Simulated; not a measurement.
Computed with an electronic-structure code, DFT PBE, scalar-relativistic, plane waves, PAW. All cells share a 420 eV cutoff and Γ-centred k meshes spaced at most 0.3 Å⁻¹ (0.19 for metals, 2π included).

Temperature and zero-point effects are left out. Only the structures computed here compete, so a lower one can exist. For metals, differences of a few meV/atom aren't resolved. No run is spin-polarised.

30 distinct structures were compared, and only named types are asked about.

Q: Which is lower for Ge, the simple hexagonal or the beta-tin structure, and by how much?

A: The beta-tin structure, by 14 meV/atom. It takes 19.3 Å³/atom against 19.3.

Q: Which is lower for Ge, the diamond or the simple hexagonal structure, and by how much?

A: The diamond structure, by 243 meV/atom. It takes 23.9 Å³/atom against 19.3.

Q: Which is lower for Ge, the simple hexagonal or the lonsdaleite structure, and by how much?

A: The lonsdaleite structure, by 225 meV/atom. It takes 23.9 Å³/atom against 19.3.

Cost: 51 of the runs behind this (PBE cell relaxation) needed 6.9 s to 10 min of wall time each (median 68 s), on 1 to 4 threads of various AMD EPYC, Arm Neoverse and Intel Xeon processors (where recorded). Some hosts were shared with other jobs. The program was a development build.
